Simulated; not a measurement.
## Spin spirals in MnHg, calculated with an electronic-structure code

Space group P4/mmm (No. 123), 2 atoms in the cell of the first input below: a = 3.288 Å, b = 3.288 Å, c = 3.313 Å, α = 90.00°, β = 90.00°, γ = 90.00°.

The structure is a measured one, not always of the ambient phase, taken without relaxation (pressure 1.6 GPa with this functional, without spin–orbit coupling). Functional: PBE.

Each state is solved self-consistently from atoms in the crystal's own cell, by the generalised Bloch theorem and without spin–orbit coupling. One of the inputs (q = (0.000, 0.500, 0.000)); the others differ in the wave vector alone:

```yaml
crystal:
  lattice:
    - [3.2880013014, 0.0, 0.0]
    - [0.0, 3.2880013014, 0.0]
    - [0.0, 0.0, 3.3130013113]
  atoms:
    - { symbol: Mn, position: [0.5, 0.5, 0.5], spin: 4.21, spin_axis: [1.0, 0.0, 0.0] }
    - { symbol: Hg, position: [0.0, 0.0, 0.0] }
basis:
  ecutwfc: 420
  ecutrho_ratio: 4
kpoints:
  mp_grid: { grid: [10, 10, 10] }
hamiltonian:
  xc: pbe
scf:
  occupations: { method: gaussian, width: 0.05 }
output:
  forces: true
  stress: false
  eigenvalues: true
  populations: true
magnetization:
  noncollinear: true
  spin_orbit: false
  spin_spiral: { q: [0.0, 0.5, 0.0] }
```

```bash
dft run input.yaml --threads 4 --pin off --max-ram 9216MiB --backend cpu --events-out ev --progress --plain --runs-dir out
```

Time: 41 s on 4 threads of Arm Neoverse V1, on a shared host, peak memory 0.82 GiB.

Task: Rank these by energy, lowest first (extrapolated to zero smearing, counted from the spiral at q = 0, meV per cell).
A. q = (0.000, 0.000, 0.250)
B. q = (0.000, 0.000, 0.000)
C. q = (0.000, 0.500, 0.000)
D. q = (0.500, 0.500, 0.000)
E. q = (0.000, 0.125, 0.000)
F. q = (0.000, 0.250, 0.000)
G. q = (0.000, 0.000, 0.500)
H. q = (0.000, 0.375, 0.000)
I. q = (0.250, 0.250, 0.000)

Result: C (-51.07), G (-50.40), H (-44.88), A (-37.98), F (-37.07), I (-16.69), E (-13.86), B (0.00), D (59.97).

```
                    order  meV per cell  largest spin moment, Gaussian weights (μB)
q = (0.000, 0.000, 0.000)          0.00                                        3.53
q = (0.000, 0.500, 0.000)        -51.07                                        3.56
q = (0.500, 0.500, 0.000)         59.97                                        3.56
q = (0.000, 0.000, 0.500)        -50.40                                        3.56
q = (0.000, 0.250, 0.000)        -37.07                                        3.56
q = (0.250, 0.250, 0.000)        -16.69                                        3.55
q = (0.000, 0.000, 0.250)        -37.98                                        3.56
q = (0.000, 0.125, 0.000)        -13.86                                        3.55
q = (0.000, 0.375, 0.000)        -44.88                                        3.56
```

The spin moment changes by 1 % over these states. Differences under a few meV may lie within the mesh error, so those places of the ranking aren't settled.

Caveats: each run may end in a state that is not the lowest; only the orders listed are compared, and the order found in nature may be another, or none; the ferromagnetic state is metallic at this level, and the k-mesh was not tested.

Antiparallel stacking of ferromagnetic Mn sheets is clearly favoured over ferromagnetism, whether the stacking runs along b or c. The two directions are practically degenerate, as expected for a cell so close to cubic. Along both axes the energy falls steadily towards the zone boundary, so these paths give no sign of an intermediate spiral being preferred to collinear order.

Antiparallel alignment alone doesn't explain the ranking. With nearest-neighbour exchange only, reversing the spins along two axes would gain about twice as much as along one, yet q = (0.500, 0.500, 0.000) lies above the ferromagnet. Couplings to more distant Mn atoms must therefore compete with the nearest-neighbour one. They are probably carried by metallic states in which Mn d orbitals mix with Hg s and p orbitals.

The nearly constant moment fits a robust, high-spin Mn d shell, so the energy differences reflect mainly the relative orientation of the moments rather than their formation. The total energies don't identify which orbitals carry the exchange.
